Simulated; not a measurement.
A 7-atom cell of Sr2SnO4 started from a crystallographic database, relaxed with r2SCAN. It is tetragonal, I4/mmm (No. 139); a = 4.057 Å, c = 12.623 Å in the conventional setting, 14.84 Å³ an atom. Around Sr lie 9 O at 2.40–2.88 Å; around Sn lie 6 O at 2.03–2.06 Å; around O lie 1 Sn at 2.06 Å and 5 Sr at 2.40–2.88 Å; around O lie 2 Sn at 2.03 Å and 4 Sr at 2.74 Å.

4 runs of the program on this cell differ in the functional (and in the settings that go with it). Levels are in eV from each run's valence top; v1 is the last filled band, c1 the first empty one.

Run A, mean stress +4.0 GPa (compression positive):

| point | v2 | v1 | c1 | c2 |
| --- | --- | --- | --- | --- |
| Γ | -0.38 | -0.38 | 2.93 | 4.84 |
| X | -0.39 | 0.00 | 5.11 | 6.18 |
| P | -0.26 | -0.26 | 5.57 | 5.57 |
| N | -0.61 | -0.28 | 6.15 | 6.33 |

Run B, mean stress -0.3 GPa (compression positive):

| point | v2 | v1 | c1 | c2 |
| --- | --- | --- | --- | --- |
| Γ | -0.37 | -0.37 | 13.11 | 15.02 |
| X | -0.07 | 0.00 | 15.27 | 16.57 |
| P | -0.27 | -0.12 | 15.76 | 15.76 |
| N | -0.38 | -0.16 | 16.36 | 16.38 |

Run C, mean stress -0.6 GPa (compression positive):

| point | v2 | v1 | c1 | c2 |
| --- | --- | --- | --- | --- |
| Γ | -0.38 | -0.38 | 4.51 | 6.45 |
| X | -0.38 | 0.00 | 6.73 | 7.91 |
| P | -0.27 | -0.27 | 7.21 | 7.21 |
| N | -0.50 | -0.30 | 7.87 | 7.98 |

Run D, mean stress 0.0 GPa (compression positive):

| point | v2 | v1 | c1 | c2 |
| --- | --- | --- | --- | --- |
| Γ | -0.38 | -0.38 | 3.58 | 5.47 |
| X | -0.42 | 0.00 | 5.74 | 6.89 |
| P | -0.26 | -0.26 | 6.19 | 6.19 |
| N | -0.57 | -0.28 | 6.79 | 6.90 |

Q: Match the runs to PBE, r2SCAN, HSE06, Hartree-Fock.

A: A is PBE, B is Hartree-Fock, C is HSE06, D is r2SCAN. In order of the gap: PBE 2.93, r2SCAN 3.58, HSE06 4.51, Hartree-Fock 13.11 eV. The stress vanishes for r2SCAN, which relaxed the cell.

Spin-unpolarised throughout; all numbers are computed.

Spin-orbit coupling is left out, which matters wherever the heavy atoms make up the band edges.

The program warns that its thresholds are loose for a hybrid's stress.

Time and hardware: 6 timed runs behind this (inputs of 7 atoms) needed 8 s to 5 min of wall time each (median 45 s), on 4 threads of Arm Neoverse V1. Among them: PBE band structure, 8 s; r2SCAN single point, 11 s; PBE relaxation, 44 s; r2SCAN relaxation, 46 s; HSE06 single point, 4.4 min. Launch command: `dft run input.yaml --threads 4 --pin off --max-ram 7372MiB --backend cpu --events-out ev --progress --plain --runs-dir out`. The times give a sense of scale, and aren't a controlled comparison. The hosts were shared with other jobs. The program was a development build.
